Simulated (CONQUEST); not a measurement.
Crystal: Cd.

```
CELL_PARAMETERS angstrom
3.13694 0.00000 0.00000
0.00000 3.13694 0.00000
0.00000 0.00000 4.43630
ATOMIC_POSITIONS crystal
Cd 0.00000 0.00000 0.00000
Cd 0.50000 0.50000 0.50000
```

This isn't the form of Cd at room conditions, which is hcp.

* Program: CONQUEST 1.3
* Task: single point
* Functional: PBE
* Potentials or basis: PseudoDojo NC PBE, DZP, grid cutoff 120 Ha
* k mesh: 9 × 9 × 6
* Occupations: fermi-dirac, width 0.05 eV
* Spin: no spin polarisation

On this cell: pressure 3.4 GPa; largest force zero by symmetry; band gap on the k mesh none (metal or under the smearing width).

The same run follows on a disturbed copy (atoms of the box moved at random, drawn with an rms of 0.05 Å):

```
Cd
1.0
     3.13694    0.00000    0.00000
     0.00000    3.13694    0.00000
     0.00000    0.00000    4.43630
Cd
2
Cartesian
  0.0066 0.0142 -0.0021
  1.5497 1.6212 2.2032
```

**Question.** What does the disturbed cell give?

**Answer.** The energy (extrapolated to zero smearing) moves by +0.6 meV/atom; pressure 3.5 GPa; largest force 0.071 eV/Å; band gap on the k mesh none (metal or under the smearing width).

Forces on the atoms (eV/Å):
```
Cd  -0.014  0.036 -0.043
Cd   0.018 -0.033  0.060
```

The forces don't sum to zero, so they hold noise of the program's grid.

Caveats: the basis of atomic orbitals isn't converged, which shifts pressures, moduli and gaps; the box holds several primitive cells, so bands are folded and the points are those of the box's own zone (some runs); the run breaks the cell's symmetry a little (some runs).

Of two timed runs behind this (PBE single point), the shorter took 57 s of wall time and the longer 58 s, on one thread of Intel Xeon Platinum 8259CL (Skylake/Cascade Lake). Launch command: `Conquest`. The hosts were shared with other jobs.
